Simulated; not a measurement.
TiAs:

```xyz
4
Lattice="3.6802 0.0000 0.0000 -1.8401 3.1871 0.0000 0.0000 0.0000 6.0237" Properties=species:S:1:pos:R:3 pbc="T T T"
As    0.0000    2.1248    1.5059
As    1.8401    1.0624    4.5178
Ti    0.0000    0.0000    0.0000
Ti    0.0000    0.0000    3.0118
```

The cell is a database's computed one.

Base run:

- Program: an electronic-structure code
- Functional: r2SCAN
- Potentials or basis: built-in PAW
- Cutoff: 500 eV
- Density cutoff: 2000 eV
- k mesh: 8 × 8 × 5
- Occupations: fermi-dirac, width 0.05 eV
- Spin: no spin polarisation
- Hubbard terms: Ti d U = 6 eV

Its results: band gap on the k mesh none (metal or under the smearing width); pressure 10.5 GPa.

Q: The run is repeated on the same cell with these changes: hubbard terms from Ti d U = 6 eV to Ti d U = 4 eV. What comes out?

A: Band gap on the k mesh none (metal or under the smearing width); pressure 5.8 GPa.

Caveats: U without spin polarisation on a metal has little footing; the PAW data sets come from PBE, with cores solved anew for the run's functional, which leaves a small shift of forces and pressure; the U is typed as a test and isn't derived for this compound; the density of states is complete only up to the lowest level of the last band computed.

Not every run made on this cell is shown here.

Time and hardware: two timed runs behind this (inputs of 4 atoms) needed 16 s of wall time each, on 2 threads of Arm Neoverse V1. Launch command: `dft run input.yaml --threads 2 --pin off --max-ram 5632MiB --backend cpu --events-out ev --progress --plain --runs-dir out`. The hosts were shared with other jobs. The program was a development build.
